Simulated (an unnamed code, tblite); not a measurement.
Cs$_{2}$TiF$_{6}$: GFN1-xTB, run from Python

These are simulated results from tblite 0.8.0, not measurements. The cell began as a measured structure and was relaxed with r2SCAN in plane waves (unnamed code). All runs are without spin polarisation.

The symmetry is P-3m1 (No. 164, trigonal); conventional cell a = 6.205 Å, c = 4.974 Å, 18.43 Å³ an atom. Cs has 12 F at 3.14–3.25 Å; Ti has 6 F at 1.88 Å; F has 1 Ti at 1.88 Å and 4 Cs at 3.14–3.25 Å.

tblite solves periodic systems at the zone centre alone, so the script builds a cluster of 2×2×2 conventional cells (72 atoms), which folds in a coarse mesh of k points.

run.py reads:

```python
import json
from ase import Atoms
from ase.build import make_supercell
from ase.units import Bohr, GPa, Hartree
from tblite.interface import Calculator

atoms = Atoms(['Cs', 'Cs', 'Ti', 'F', 'F', 'F', 'F', 'F', 'F'],
              cell=[[6.20462236, 0.0, 0.0], [-3.10231118, 5.37336058, 0.0], [0.0, 0.0, 4.97405952]],
              scaled_positions=[[0.666666667, 0.333333333, 0.300291195], [0.333333333, 0.666666667, 0.699708805], [0.0, 0.0, 0.0], [0.144754631, 0.855245369, 0.211580531], [0.144754631, 0.289509262, 0.211580531], [0.710490738, 0.855245369, 0.211580531], [0.855245369, 0.144754631, 0.788419469], [0.289509262, 0.144754631, 0.788419469], [0.855245369, 0.710490738, 0.788419469]],
              pbc=True)
cluster = make_supercell(atoms, [[2, 0, 0], [0, 2, 0], [0, 0, 2]])
calc = Calculator('GFN1-xTB', cluster.numbers, cluster.positions / Bohr, lattice=cluster.cell[:] / Bohr, periodic=cluster.pbc)
calc.set('temperature', 0.02 / Hartree)
calc.set('max-iter', 150)
res = calc.singlepoint()
levels = res.get('orbital-energies') * Hartree
nv = round(res.get('orbital-occupations').sum() / 2)
cells = len(cluster) // len(atoms)
out = {'energy_per_cell': res.get('energy') * Hartree / cells, 'homo': levels[nv - 1], 'lumo': levels[nv],
       'stress': (-res.get('virial') * Hartree / cluster.get_volume() / GPa).tolist(), 'charges': res.get('charges')[:len(atoms)].tolist(), 'electrons': 2 * nv / cells}
json.dump(out, open('results.json', 'w'))
for key, value in out.items():
    print(key, value)
```

Command: `python run.py`.

What it printed:

```
------------------------------------------------------------
  cycle        total energy    energy error   density error
------------------------------------------------------------
      1     -246.9474542413  -2.4690573E+02   8.7081849E-01
      2      3487.700310921   3.7346478E+03   2.1964240E+00
      3      2330.321696216  -1.1573786E+03   2.2422689E+00
      4      1615.865823424  -7.1445587E+02   1.7617538E+00
      5      8481.096791014   6.8652310E+03   2.3362696E+00
      6      5406.114882563  -3.0749819E+03   2.0496104E+00
      7      237.5182686578  -5.1685966E+03   1.1120386E+00
      8      79.82730093626  -1.5769097E+02   6.1401048E-01
      9      486.5567962813   4.0672950E+02   8.3644543E-01
     10      388.9025886410  -9.7654208E+01   7.5882214E-01
     11     -49.95732059437  -4.3885991E+02   4.9155327E-01
     12     -122.3232552591  -7.2365935E+01   5.0298097E-01
     13     -74.85523341162   4.7468022E+01   4.9745652E-01
     14     -14.90244208000   5.9952791E+01   5.0883856E-01
     15      29.98704362814   4.4889486E+01   5.2119480E-01
     16     -63.82329840994  -9.3810342E+01   4.8761633E-01
     17     -99.60198304601  -3.5778685E+01   4.9235376E-01
     18     -117.3569377328  -1.7754955E+01   4.8478068E-01
     19     -163.8149845563  -4.6458047E+01   4.4670836E-01
     20     -209.1745705619  -4.5359586E+01   3.8559923E-01
     21     -208.3107269885   8.6384357E-01   3.8652879E-01
     22     -262.4899801349  -5.4179253E+01   2.2651773E-01
     23     -266.7829234842  -4.2929433E+00   1.8633336E-01
     24     -267.3455759757  -5.6265249E-01   1.8688892E-01
     25      1353.364580704   1.6207102E+03   1.0059846E+00
     26      1678.307188085   3.2494261E+02   1.0817880E+00
     27      1682.184427000   3.8772389E+00   1.0826405E+00
     28      619.6160162949  -1.0625684E+03   7.0142299E-01
     29     -254.2063574579  -8.7382237E+02   1.8548238E-01
     30     -266.8246929392  -1.2618335E+01   1.1640960E-01
     31     -260.7064353600   6.1182576E+00   1.5133523E-01
     32     -247.0043241521   1.3702111E+01   1.6656902E-01
     33     -266.3348093872  -1.9330485E+01   1.1186107E-01
     34     -259.5319054210   6.8029040E+00   1.3380980E-01
     35     -266.0811380987  -6.5492327E+00   7.5011528E-02
     36     -265.8164346979   2.6470340E-01   7.2786273E-02
     37     -263.9527181156   1.8637166E+00   4.7189121E-02
     38     -261.9832765392   1.9694416E+00   6.3147822E-02
     39     -255.8592380478   6.1240385E+00   7.8720464E-02
     40     -266.0395997741  -1.0180362E+01   3.6706889E-02
     41     -268.2162961766  -2.1766964E+00   1.4604793E-02
     42     -268.1138432361   1.0245294E-01   1.2949724E-02
     43     -268.1423748141  -2.8531578E-02   1.3665853E-02
     44     -268.2095913111  -6.7216497E-02   1.0204210E-02
     45     -268.1808653565   2.8725955E-02   9.8073465E-03
     46     -268.2297655130  -4.8900156E-02   6.3508856E-03
     47     -268.2554934372  -2.5727924E-02   4.7636278E-03
     48     -268.2506082924   4.8851447E-03   4.4853449E-03
     49     -268.1863336624   6.4274630E-02   7.2333616E-03
     50     -268.2279881646  -4.1654502E-02   5.6188271E-03
     51     -268.2503878202  -2.2399656E-02   4.4074001E-03
     52     -268.2371081117   1.3279709E-02   4.9825094E-03
     53     -268.2476639801  -1.0555868E-02   4.4232059E-03
     54     -268.2537108519  -6.0468718E-03   4.0673051E-03
     55     -268.2463968409   7.3140110E-03   4.5183814E-03
     56     -268.2492620360  -2.8651952E-03   4.3914810E-03
     57     -268.2565750650  -7.3130290E-03   3.6536382E-03
     58     -268.2574793475  -9.0428253E-04   3.5445540E-03
     59     -268.2572322139   2.4713361E-04   3.4474989E-03
     60     -268.2570007685   2.3144540E-04   3.3674132E-03
     61     -268.2573257553  -3.2498678E-04   3.2513296E-03
     62     -268.2508366161   6.4891392E-03   3.5705818E-03
     63     -268.2540937281  -3.2571120E-03   3.2868998E-03
     64     -268.2530444316   1.0492964E-03   3.3379928E-03
     65     -268.2554919732  -2.4475415E-03   3.0895819E-03
     66     -268.2553317167   1.6025650E-04   3.0063635E-03
     67     -268.2579449866  -2.6132700E-03   2.1108101E-03
     68     -268.2582309025  -2.8591589E-04   1.6200996E-03
     69     -268.2573931473   8.3775519E-04   1.0762109E-03
     70     -268.2582797004  -8.8655308E-04   5.7030829E-04
     71     -268.2583446520  -6.4951540E-05   4.9834657E-04
     72     -268.2583287818   1.5870204E-05   5.2739700E-04
     73     -268.2583167969   1.1984896E-05   5.2657206E-04
     74     -268.2583592751  -4.2478211E-05   4.9552172E-04
     75     -268.2583714556  -1.2180505E-05   4.7022149E-04
     76     -268.2583113168   6.0138763E-05   4.3775820E-04
     77     -268.2583869306  -7.5613828E-05   3.4463564E-04
     78     -268.2583069517   7.9978962E-05   2.9628274E-04
     79     -268.2583989448  -9.1993162E-05   8.5571894E-05
     80     -268.2583876025   1.1342386E-05   8.5359256E-05
     81     -268.2583996539  -1.2051454E-05   1.6077083E-05
     82     -268.2583996542  -2.7978331E-10   3.3438053E-06
------------------------------------------------------------

energy_per_cell -912.4603584086353
homo 79.17666427184842
lumo 83.5592958559872
stress [[-11.63490611458744, 0.01143371124982547, 0.000836693845425846], [0.011433711249825212, -11.621958911393966, -0.010872154924347115], [0.0008366938454259766, -0.01087215492434686, -13.496940660855703]]
charges [0.867195456503872, 0.871390955778417, 1.321897719346195, -0.5136274727955314, -0.512814937201256, -0.5139469505133423, -0.513762391712054, -0.5129542413814014, -0.5140861919976585]
electrons 48.0
```

The cycle table is in hartree for the whole cluster, and the lines after it are in eV (the energy for one cell). The printed stress is in GPa and positive in compression, and the pressure is its mean diagonal.

GFN1-xTB gives a gap of 4.38 eV. On the same cell, plane-wave PBE (unnamed code, 6×6×6 k points and the special points) gives a gap of 5.08 eV and r2SCAN a gap of 5.56 eV; on shared hosts these took about 18 and 41 core-seconds on the 9-atom cell. Spin-orbit coupling, left out in all these runs, can cut or reorder the gap by tenths of an eV, up to about 1 eV with Pb or Bi. xTB was fitted to molecules, so gaps, charges and pressures of solids can be far off, and the gap also depends on the size of the cluster.

The same script was run on cells scaled at fixed shape and fractional coordinates:

| volume (Å³/atom) | energy (meV/atom) | pressure (GPa, positive in compression) | gap (eV) |
| --- | --- | --- | --- |
| 16.21 | -151.1 | -9.83 | 4.99 |
| 17.32 | -77.0 | -11.48 | 4.69 |
| 18.43 | 0.0 | -12.25 | 4.38 |
| 19.53 | 85.8 | -12.56 | 4.14 |
| 20.64 | 172.7 | -12.57 | 3.91 |

The minimum lies beyond the smallest of these volumes.

xTB was fitted mostly to molecules, and a small cluster samples few k points, so gaps, pressures and kinks along a curve can be far from a solid's.

The runs are scalar-relativistic, without spin-orbit coupling.
